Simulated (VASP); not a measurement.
# PbTe, self-consistent run: which settings are enough?

PbTe, I4mm (no. 107), 2 atoms in the cell. R2SCAN, spin-orbit coupling; PAW potentials Pb_d, Te (PBE set). VASP 6.6.1. The cell is changed on purpose: last atom moved by 0.08 Å along z, cell strained by -1.0% along z.

Wanted: energy within 2 meV/atom; forces within 0.01 eV/Å; stress within 0.2 GPa; levels at the zone centre within 0.01 eV.

What the run is for: all.

Levels at the zone centre: counted from the valence top at that point.

POSCAR:
```
TePb
1.0
    0.0000000000      3.2310000000      3.1986900000
    3.2310000000      0.0000000000      3.1986900000
    3.2310000000      3.2310000000      0.0000000000
Pb Te
1 1
Direct
    0.0000000000      0.0000000000      0.0000000000
    0.5123800700      0.5123800700      0.4876199300
```

The series start from Plane-wave cutoff (eV): 310; k-point mesh: 6 × 6 × 6; Precision mode (PREC): Accurate; Aspherical gradient terms in the spheres (LASPH): yes; Density mixing: defaults. Each series keeps the choices made before it, and each single choice may use up half of a tolerance.

## Plane-wave cutoff (eV)

| Plane-wave cutoff (eV) | Energy less reference (meV/atom) | Forces, largest deviation (eV/Å) | Stress, largest deviation (GPa) | Levels at the zone centre, largest deviation (eV) | SCF iterations | Time (s) |
|---|---|---|---|---|---|---|
| 240 | 6.0 | 0.001 | 0.55 | 0.002 | 19 | 246 |
| 280 | 2.4 | 0.000 | 0.15 | 0.000 | 18 | 411 |
| 310 | 1.8 | 0.000 | 0.34 | 0.001 | 18 | 395 |
| 360 | 1.7 | 0.000 | 0.19 | 0.000 | 19 | 427 |
| 430 | 0.3 | 0.000 | 0.03 | 0.000 | 19 | 501 |
| 540 (reference) | 0.0 | 0.000 | 0.00 | 0.000 | 19 | 959 |

Chosen: 430, the loosest value from which every tighter one stays within half of the tolerance.

## k-point mesh

| k-point mesh | Energy less reference (meV/atom) | Forces, largest deviation (eV/Å) | Stress, largest deviation (GPa) | Levels at the zone centre, largest deviation (eV) | SCF iterations | Time (s) |
|---|---|---|---|---|---|---|
| 2 × 2 × 2 | 831.2 | 1.446 | 6.75 | 0.203 | 23 | 79 |
| 3 × 3 × 3 | -1.5 | 0.079 | 0.10 | 0.002 | 25 | 178 |
| 4 × 4 × 4 | 13.2 | 0.124 | 0.05 | 0.004 | 18 | 215 |
| 5 × 5 × 5 | 5.2 | 0.041 | 0.05 | 0.004 | 18 | 352 |
| 6 × 6 × 6 | 3.0 | 0.031 | 0.05 | 0.003 | 19 | 501 |
| 8 × 8 × 8 | 0.8 | 0.008 | 0.02 | 0.001 | 18 | 1146 |
| 9 × 9 × 9 (reference) | 0.0 | 0.000 | 0.00 | 0.000 | 18 | 1505 |

Chosen: 9 × 9 × 9; the next looser run is off by more than half of the tolerance, so convergence isn't shown beyond this value.

## Precision mode (PREC)

| Precision mode (PREC) | Energy less reference (meV/atom) | Forces, largest deviation (eV/Å) | Stress, largest deviation (GPa) | Levels at the zone centre, largest deviation (eV) | SCF iterations | Time (s) |
|---|---|---|---|---|---|---|
| SingleN | crashed | crashed | crashed | crashed | 6 | 184 |
| Normal | 0.1 | 0.000 | 0.00 | 0.000 | 18 | 667 |
| Accurate (reference) | 0.0 | 0.000 | 0.00 | 0.000 | 18 | 1505 |

Chosen: Normal.

## All choices together

| Input | Energy less reference (meV/atom) | Forces, largest deviation (eV/Å) | Stress, largest deviation (GPa) | Levels at the zone centre, largest deviation (eV) | Time (s) |
|---|---|---|---|---|---|
| the program's defaults (naive) | 20.2 | 0.110 | 0.54 | 0.002 | 31 |
| chosen settings | 0.3 | 0.000 | 0.03 | 0.000 | 667 |
| reference settings throughout | 0.0 | 0.000 | 0.00 | 0.000 | 2719 |

The chosen settings stay within the tolerance of the reference run, but the reference itself isn't shown to be converged in: k-point mesh.

Values of the reference run: Forces: 0, 0, 0.03201, 0, 0, -0.03201 eV/Å; Stress: 1.476, 0, 0, 0, 1.476, 0, 0, 0, 2.965 GPa; Levels at the zone centre: -0.0716, -0.0716, 0, 0, 4.158, 4.158 eV from the valence top at Gamma.

## The input

INCAR:
```
METAGGA = R2SCAN
LSORBIT = True
MAGMOM = 0 0 0 0 0 0
LORBIT = 11
ISMEAR = 0
SIGMA = 0.03
LWAVE = False
LCHARG = False
ISIF = 2
PREC = Normal
LASPH = True
LREAL = False
ALGO = Normal
EDIFF = 1E-6
NELM = 200
GGA_COMPAT = False
ENCUT = 430
EFERMI = MIDGAP
LMIXTAU = True
KPAR = 2
```

KPOINTS:
```
Automatic mesh
0
Gamma
  9 9 9
  0 0 0
```

Commands:
```
cat potpaw_PBE.64/Pb_d/POTCAR potpaw_PBE.64/Te/POTCAR > POTCAR
mpirun -np 2 vasp_ncl > vasp.out
```

The chosen input took VASP 6.6.1 667 s on 2 cores (AMD EPYC 7R13 (Zen 3)), a shared host.

## An input that fails: too few bands

VASP's message: The number of bands is not sufficient to hold all electrons. I am sorry, but this calculation does not make sense. If you want to calculate only selected states, you need to set either EFERMI or EREF. EREF specifies around which energy states are supposed to be calculated. I found NBANDS = 19, NELECT = ….

Changes against the starting input:
```
- NELM = 200
+ NELM = 82
+ NBANDS = 19
```
